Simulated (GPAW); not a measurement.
Runs of GPAW 26.7.0 on LiBr. Symmetry: Fm-3m, No. 225, cubic system. Conventional cell: a = 5.501 Å, b = 5.501 Å, c = 5.501 Å, α = 90.00°, β = 90.00°, γ = 90.00°. Br (site symmetry m-3m) has 6 Li at 2.75 Å as nearest neighbours. Li (site symmetry m-3m) has 6 Br at 2.75 Å as nearest neighbours. 

| task | level | potentials or basis | spin | cell | cutoff (eV) | smearing | maxiter | band path | band points | spin axis theta (degrees) | spin axis phi (degrees) | grid spacing | other keys | gap on the mesh (eV) | pressure (GPa) |
| --- | --- | --- | --- | --- | --- | --- | --- | --- | --- | --- | --- | --- | --- | --- | --- |
| band structure | TASK | GPAW PAW data sets (gpaw-data 1.2.1), pw | collinear, ferromagnetic start, SOC | as given | 800 | fermi-dirac 0.15 eV | 100 | GXWKGLUWLK,UX | 80 | 54.7 | 45 | - | several, not listed | 7.79 | (a) |
| density of states | vdW-DF | GPAW PAW data sets (gpaw-data 1.2.1), lcao:dzp | off | volume scaled by 1.15 | - | fermi-dirac 0.05 eV | 75 | - | - | - | - | 0.18 Å | several, not listed | 4.74 | - |
| atomic charges | revPBE | the program's PAW data sets (release 1.2.1) made for this functional, pw | off | volume scaled by 0.88 | 800 | fermi-dirac 0.05 eV | 150 | - | - | - | - | - | - | (b) | 6.4 |
| density of states | vdW-DF2 | GPAW PAW data sets (gpaw-data 1.2.1), newer versions, pw | off | as given | 800 | fermi-dirac 0.05 eV | 150 | - | - | - | - | - | - | 5.02 | - |

Alike in all rows: k mesh 8 × 8 × 8.

**Question.** Fill in the values left out.

**Answer.** (a) 7.1; (b) 5.73.

Caveats: the PAW data sets were made with another functional, which shifts forces and pressure a little (some runs); spin-orbit coupling was added after a scalar SCF, so levels and gaps hold it while energy, forces, pressure and moments don't (some runs); this program's spin-orbit splittings come out too wide for heavy elements (some runs); the basis of atomic orbitals isn't converged, which shifts pressures, moduli and gaps (some runs).

A k mesh can miss the band edges, and rows without SOC leave out spin-orbit coupling on Br.

Cost: 4 timed runs behind this (inputs of 2 atoms) needed 10 s to 6 min of wall time each, on one thread of Arm Neoverse V1. For example: TASK band structure, 6 min. The hosts were shared with other jobs.
